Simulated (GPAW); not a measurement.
# Ta3W2 in GPAW: reference runs

How does Ta3W2 come out in PBE? The cell is run as given.

All numbers are computed with GPAW 26.7.0; they aren't measurements. Logs are shortened: lines on timing, memory, paths and dates and some standing lists are left out, and cuts for length are marked. The log counts tension as positive stress, the text compression.

## (1) The cell of the first run

The cell holds a slab with vacuum, 5 atoms: a = 2.816 Å, b = 2.816 Å, c = 24.043 Å, α = 90.00°, β = 90.00°, γ = 110.04°.

## (2) Single point, PBE (the (0 0 1) slab of TaW, cut from the database cell, not relaxed)

run.py reads:

```python
import numpy as np
from ase import Atoms
from ase.dft.bandgap import bandgap
from ase.io import write
from ase.units import Bohr
from gpaw import GPAW, PW
from gpaw.elf import elf_from_dft_calculation

atoms = Atoms(['Ta', 'W', 'Ta', 'W', 'Ta'],
              cell=[[2.8156310853, 0, 0.0],
                    [-0.9649541523, 2.6451166123, 0.0],
                    [0.0, 0.0, 24.04279682]],
              scaled_positions=[[0.0, 0.0, 0.3119437417],
                                [0.5, 0.5, 0.4059718708],
                                [0.0, 0.0, 0.5],
                                [0.5, 0.5, 0.5940281292],
                                [0.0, 0.0, 0.6880562583]],
              pbc=True)
atoms.pbc = (True, True, False)

calc = GPAW(mode=PW(450),
            xc='PBE',
            kpts={'size': (10, 10, 1), 'gamma': True},
            occupations={'name': 'fermi-dirac', 'width': 0.05},
            nbands=59,
            convergence={'density': 1e-05, 'energy': 1e-05},
            maxiter=150,
            poissonsolver={'dipolelayer': 'xy'},
            txt='gpaw.txt')
atoms.calc = calc
energy = atoms.get_potential_energy()
forces = atoms.get_forces()
calc.write('gs.gpw')
write('result.traj', atoms)
print(f'Energy: {energy:.6f} eV')
print('Forces (eV/A):')
print(forces.round(4))
print('Fermi level:', round(calc.get_fermi_level(), 4), 'eV')
print(f'Gap: {bandgap(calc)[0]:.4f} eV, direct: {bandgap(calc, direct=True)[0]:.4f} eV')

v = calc.get_electrostatic_potential().mean(axis=(0, 1))
z = np.arange(len(v)) * atoms.cell[2, 2] / len(v)
ef = calc.get_fermi_level()
np.savetxt('planar.dat', np.c_[z, v], fmt='%.4f')
below, above = np.interp([1.5, atoms.cell[2, 2] - 1.5], z, v) - ef
print(f'Work functions: bottom {below:.4f} eV, top {above:.4f} eV')
print('Dipole moment:', *calc.get_dipole_moment().round(5), 'e A')

# fields on the real-space grid
write('density.cube', atoms, data=calc.get_pseudo_density() * Bohr**3)
write('potential.cube', atoms, data=calc.get_electrostatic_potential())
write('elf.cube', atoms, data=elf_from_dft_calculation(calc).data)
```

Potentials or basis: GPAW PAW data sets (gpaw-data 1.2.1), pw.

Launch:

```
> OMP_NUM_THREADS=1 python run.py
```

gpaw.txt:

```text
__  _  _
 | _ |_)|_||  |
 |__||  | ||/\| - 26.7.0

Input parameters:
  mode=PW(ecut=450.00000000000006),
  convergence={'density': 1e-05, 'energy': 1e-05},
  kpts=MonkhorstPack(size=(10, 10, 1), gamma=True),
  maxiter=150,
  nbands=59,
  occupations=Occupations(name='fermi-dirac', width=0.05),
  poissonsolver=PoissonSolver(dipolelayer='xy'),
  xc=XC(name='PBE')

Diagonalizing LCAO Hamiltonian
Converting LCAO to pw mode

       Ta

          W

       Ta

          W

       Ta

Atoms  # Å, Bohr magnetons
|   | symbol |        x |        y |         z |    initial magnetic moments |
|---|--------|----------|----------|-----------|-----------------------------|
| 0 |     Ta | 0.000000 | 0.000000 |  7.500000 | ( 0.0000,  0.0000,  0.0000) |
| 1 |      W | 0.925338 | 1.322558 |  9.760699 | ( 0.0000,  0.0000,  0.0000) |
| 2 |     Ta | 0.000000 | 0.000000 | 12.021398 | ( 0.0000,  0.0000,  0.0000) |
| 3 |      W | 0.925338 | 1.322558 | 14.282098 | ( 0.0000,  0.0000,  0.0000) |
| 4 |     Ta | 0.000000 | 0.000000 | 16.542797 | ( 0.0000,  0.0000,  0.0000) |

Unit cell  # Å
| periodic |         x |        y |         z |   lengths |     angles |
|----------|-----------|----------|-----------|-----------|------------|
|      yes |  2.815631 | 0.000000 |  0.000000 |  2.815631 |  90.000000 |
|      yes | -0.964954 | 2.645117 |  0.000000 |  2.815631 |  90.000000 |
|       no |  0.000000 | 0.000000 | 24.042797 | 24.042797 | 110.042268 |

Number of symmetries: 8
Symmetry operations  # r_c * U_cc + t_c -> r_c
|   | kind |            matrix            |
|---|------|------------------------------|
| 0 |  E   |  1, 0, 0,  0, 1, 0,  0, 0, 1 |
| 1 |  σ   |  1, 0, 0,  0, 1, 0,  0, 0,-1 |
| 2 |  σ   |  0, 1, 0,  1, 0, 0,  0, 0, 1 |
| 3 |  C2  |  0, 1, 0,  1, 0, 0,  0, 0,-1 |
| 4 |  σ   |  0,-1, 0, -1, 0, 0,  0, 0, 1 |
| 5 |  C2  |  0,-1, 0, -1, 0, 0,  0, 0,-1 |
| 6 |  C2  | -1, 0, 0,  0,-1, 0,  0, 0, 1 |
| 7 |  i   | -1, 0, 0,  0,-1, 0,  0, 0,-1 |

BZ-sampling:
  Number of BZ points: 100
  Number of IBZ points: 31

  Monkhorst-Pack size: [10, 10, 1]
  Monkhorst-Pack shift: [0.05, 0.05, 0.0]

K-points  # in reciprocal-cell coordinates
|     |                                coordinates |     weight |
|-----|--------------------------------------------|------------|
|   0 | (  0.00000000,   0.00000000,   0.00000000) | 0.01000000 |
|   1 | (  0.10000000,  -0.10000000,   0.00000000) | 0.02000000 |
|   2 | (  0.10000000,   0.00000000,   0.00000000) | 0.04000000 |
|   3 | (  0.10000000,   0.10000000,   0.00000000) | 0.02000000 |
|   4 | (  0.20000000,  -0.20000000,   0.00000000) | 0.02000000 |
|   5 | (  0.20000000,  -0.10000000,   0.00000000) | 0.04000000 |
|   6 | (  0.20000000,   0.00000000,   0.00000000) | 0.04000000 |
|   7 | (  0.20000000,   0.10000000,   0.00000000) | 0.04000000 |
|   8 | (  0.20000000,   0.20000000,   0.00000000) | 0.02000000 |
|   9 | (  0.30000000,  -0.30000000,   0.00000000) | 0.02000000 |
| ... |                                            |            |
|  30 | (  0.50000000,   0.50000000,   0.00000000) | 0.01000000 |

Plane wave coefficients: 3923
Cutoff: 450.00000000000006 eV

Spin-components: 1 (collinear spins)
Bands:           59
Projectors:      30
Spin-degeneracy: 2
Datatype:        complex128

Parallelization:
  kpt:    1
  domain: 1
  band:   1

Density:
  Valence electrons: 67.0
  Components: 1
  Grid points: [ 14  14 120]
  Charge: 0.0  # |e|

Potential:
  Grid points: [ 14  14 120]

species:
  Ta:
    name:    Tantalum
    Z:       73.0
    valence: 13
    core:    60
    charge:  0.0  # [|e|]
    compensation charges:
      type: gauss
      rc: 0.42  # [Å]
      lmax: 2
    cutoffs:
      filter: 2.36  # [Å]
      core: 3.45  # [Å]
    projectors
    | kind |    occ | energy [eV] | rcut [Å] |
    |------|--------|-------------|----------|
    |   5s |  2.000 |     -72.790 |    1.365 |
    |   6s |  2.000 |      -5.429 |    1.365 |
    |   5p |  6.000 |     -39.427 |    1.349 |
    |   6p |  0.000 |      -1.396 |    1.349 |
    |   5d |  3.000 |      -3.603 |    1.307 |
    |    d |        |      23.609 |    1.307 |

    Using partial waves for Ta as LCAO basis

  W:
    name:    Tungsten
    Z:       74.0
    valence: 14
    core:    60
    charge:  0.0  # [|e|]
    compensation charges:
      type: gauss
      rc: 0.40  # [Å]
      lmax: 2
    cutoffs:
      filter: 2.36  # [Å]
      core: 3.02  # [Å]
    projectors
    | kind |    occ | energy [eV] | rcut [Å] |
    |------|--------|-------------|----------|
    |   5s |  2.000 |     -78.830 |    1.344 |
    |   6s |  2.000 |      -5.697 |    1.344 |
    |   5p |  6.000 |     -43.233 |    1.355 |
    |   6p |  0.000 |      -1.367 |    1.355 |
    |   5d |  4.000 |      -4.494 |    1.228 |
    |    d |        |      22.717 |    1.228 |

    Using partial waves for W as LCAO basis

Reference energy: -2150060.667513  # eV

eigensolver:
  PPCG
  Converge bands: occupied
  niter=2

density mixing:
  MSR1-Mixer
  Pratt-step length: 0.05
  Maximum mixing coefficient: 0.75
  Old densities: 10
  SVD Regularization: 0.005
  Good broyden scale: 1.0
  Trust region scale: 1.0
  Backstep threshold: 4.0
  History deletion threshold: 6.0
  Fourier metric: weight=20.0, sigma=0.015

occupation numbers:
  Fermi-Dirac:
    width: 0.0500  # eV

<gpaw.new.pw.poisson.DipoleLayerPWPoissonSolver object>
xc functional:
  name: PBE with 2 nearest neighbor stencil

convergence criteria:
- Maximum integral of absolute [dens]ity change: 1e-05 electrons / valence electron
- Maximum [total energy] change in last 3 cyles: 1e-05 eV / valence electron
- Maximum integral of absolute [eigenst]ate change: 4e-08 eV^2 / valence electron
maximum number of iterations: 150

SCF iterations
|iter     | |      energy | eigst |  dens |
|---------|-|-------------|-------|-------|
|iter:   1| |  -52.770911 | +0.11 |       |
|iter:   2| |  -52.030369 | -1.70 | -1.16 |
|iter:   3| |  -51.573950 | -1.81 | -1.21 |
|iter:   4| |  -50.946199 | -1.52 | -1.31 |
|iter:   5| |  -50.755375 | -2.15 | -1.58 |
|iter:   6| |  -50.722432 | -2.73 | -1.84 |
|iter:   7| |  -50.732064 | -3.34 | -2.19 |
|iter:   8| |  -50.725717 | -3.75 | -2.38 |
|iter:   9| |  -50.725246 | -5.06 | -3.14 |
|iter:  10| |  -50.725257c| -6.14 | -3.95 |
|iter:  11| |  -50.725255c| -6.95 | -4.41 |
|iter:  12| |  -50.725257c| -7.57c| -4.91 |
|iter:  13| |  -50.725256c| -8.01c| -5.52c|

Converged in 13 steps
Energy contributions relative to reference atoms: (reference = -2150060.667513)

Energy contributions:
  Kinetic:          20.988998
  Coulomb:         -27.282956
  Zero:             -0.794938
  External:          0.000000
  Xc:              -43.622559
  Entropy:          -0.027603
  Spinorbit:         0.000000
  ----------------------------
  Free energy:     -50.739058
  Extrapolated:    -50.725256

dipole moment: (-19.944180, -28.505614, -0.000001)  # |e|*Ang

Fermi level: 3.721
Eigenvalues  # (at kpt = [0.000, 0.000, 0.000])
| band index |      eig [eV] | occ [0-2] |
|------------|---------------|-----------|
|          0 |       -69.580 |     2.000 |
|        ... |               |           |
|         25 |         1.529 |     2.000 |
|         26 |         1.808 |     2.000 |
|         27 |         3.034 |     2.000 |
|         28 |         3.057 |     2.000 |
|         29 |         3.240 |     2.000 |
|         30 |         3.320 |     1.999 |
[... 8 lines left out ...]
|         39 |         6.224 |     0.000 |
|         40 |         6.541 |     0.000 |
|        ... |               |           |
|         58 |        16.598 |     0.000 |

No gap
No difference between direct/indirect transitions
vacuum-level: 8.504  # V
Workfunctions: 4.783, 4.783 eV (top, bottom)

Forces  # eV/Ang
|        x |        y |        z |
|----------|----------|----------|
|  0.00000 |  0.00000 |  0.23327 |  # Ta   0
| -0.00000 |  0.00000 | -0.41047 |  # W    1
| -0.00000 | -0.00000 |  0.00000 |  # Ta   2
| -0.00000 |  0.00000 |  0.41047 |  # W    3
|  0.00000 |  0.00000 | -0.23327 |  # Ta   4

# Writing to gs.gpw (mode='')
```

Run time: 2 min. Hardware: 1 thread of Arm Neoverse V2, shared host; peak memory 0.31 GiB.

What came out:

* Free energy: -50.7391 eV
* Largest force: 0.410 eV/Å
* Band gap on the k mesh: none (metal or under the smearing width)
* Dipole across the slab: 0.00 e·Å
* Work function of the upper face: 4.78 eV
* Work function of the lower face: 4.78 eV

Forces in eV/Å, atoms in the order of the input:
```
Ta   0.000  0.000  0.233
W    0.000  0.000 -0.410
Ta   0.000  0.000  0.000
W    0.000  0.000  0.410
Ta   0.000  0.000 -0.233
```

Levels at points of the mesh, in eV from the Fermi level:
| k point | band 30 | band 31 | band 32 | band 33 | band 34 | band 35 | band 36 | band 37 |
| --- | --- | --- | --- | --- | --- | --- | --- | --- |
| (0.00, 0.00, 0.00) | -0.48 | -0.40 | -0.31 | -0.03 | 0.14 | 0.15 | 0.32 | 1.04 |
| (0.50, 0.00, 0.00) | -1.64 | -0.66 | -0.22 | 0.18 | 1.11 | 1.76 | 2.32 | 2.41 |
| (0.50, 0.50, 0.00) | -1.03 | -0.56 | 1.21 | 1.44 | 1.61 | 1.86 | 2.27 | 2.75 |
